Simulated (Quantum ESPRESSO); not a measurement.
The system is SiC (Moissanite 3C).

```
CELL_PARAMETERS angstrom
0.00000 2.17900 2.17900
2.17900 0.00000 2.17900
2.17900 2.17900 0.00000
ATOMIC_POSITIONS crystal
Si 0.00000 0.00000 0.00000
C 0.75000 0.75000 0.75000
```

Base run:

| Property | Result |
| --- | --- |
| Program | Quantum ESPRESSO 7.5 |
| Functional | LDA |
| Potentials or basis | PseudoDojo 0.4.1 SR LDA standard |
| Cutoff | 1116 eV |
| Density cutoff | 4463 eV |
| k mesh | 6 × 6 × 6 |
| Occupations | fermi-dirac, width 0.05 eV |
| Spin | no spin polarisation |

Its results: band gap on the k mesh 1.32 eV, indirect (least direct gap 4.52 eV); pressure -4.9 GPa.

Q: The run is repeated on the same cell with these changes: functional from LDA to PBE; potentials or basis from PseudoDojo 0.4.1 SR LDA standard to PseudoDojo 0.4.1 SR PBE standard. What comes out?

A: Band gap on the k mesh 1.36 eV, indirect (least direct gap 4.55 eV); pressure 3.3 GPa.

Caveats: the Wannier minimisation didn't converge.

Not every run made on this cell is shown here.

Timing: of two timed runs behind this (inputs of 2 atoms), the shorter needed 74 s of wall time and the longer 3.2 min, on one thread of Arm Neoverse V1 or Intel Xeon 6975P-C (Granite Rapids). The hosts were shared with other jobs, which can slow a run.
